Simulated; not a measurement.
A plane-wave DFT run (scalar-relativistic PAW potentials unless the input names others): input and command.

```yaml
crystal:
  lattice:
    - [3.701, -5.524, 0.0]
    - [3.701, 5.524, 0.0]
    - [0.0, 0.0, 8.367]
  atoms:
    - { symbol: K, position: [0.5, 0.0, 0.25] }
    - { symbol: K, position: [0.0, 0.5, 0.75] }
    - { symbol: K, position: [0.0, 0.5, 0.25] }
    - { symbol: K, position: [0.5, 0.0, 0.75] }
    - { symbol: K, position: [0.0, 0.0, 0.0] }
basis:
  ecutwfc: 420
kpoints:
  mp_grid: { grid: [6, 6, 4] }
hamiltonian:
  xc: pbe
  pseudopotentials: { kind: nc }
scf:
  occupations: { method: gaussian, width: 0.1 }
  max_iter: 50
output:
  forces: true
  eigenvalues: true
  stress: true
magnetization:
  spin_polarized: true
  spin_orbit: true
```

```bash
dft run input.yaml --threads 1 --pin off --max-ram 2560MiB --backend cpu --events-out ev --progress --plain --runs-dir out
```

Question: What will the program do with this input?

Answer: The program refuses it, because of spin-orbit coupling on scalar files and without noncollinear: true (magnetization: not typed → {"spin_polarized": true, "spin_orbit": true}; hamiltonian.pseudopotentials: not typed → {"kind": "nc"}). Without those keys it is accepted.

Abridged log:
```
Error: 2 input errors — fix all and re-run
  1. inconsistent input (magnetization.spin_orbit, magnetization.noncollinear): true requires noncollinear: true — spin–orbit coupling acts on 2-spinor wavefunctions; set both flags
  2. inconsistent input (magnetization.spin_orbit, hamiltonian.pseudopotentials.kind): true requires a fully-relativistic hamiltonian.pseudopotentials.kind (nc_fr or paw_fr), or kind: all_electron without datasets and paw, which then solves Dirac's equation on LAPW. paw_fr resolves this project's PAW files (source: dft) by j as it reads them
```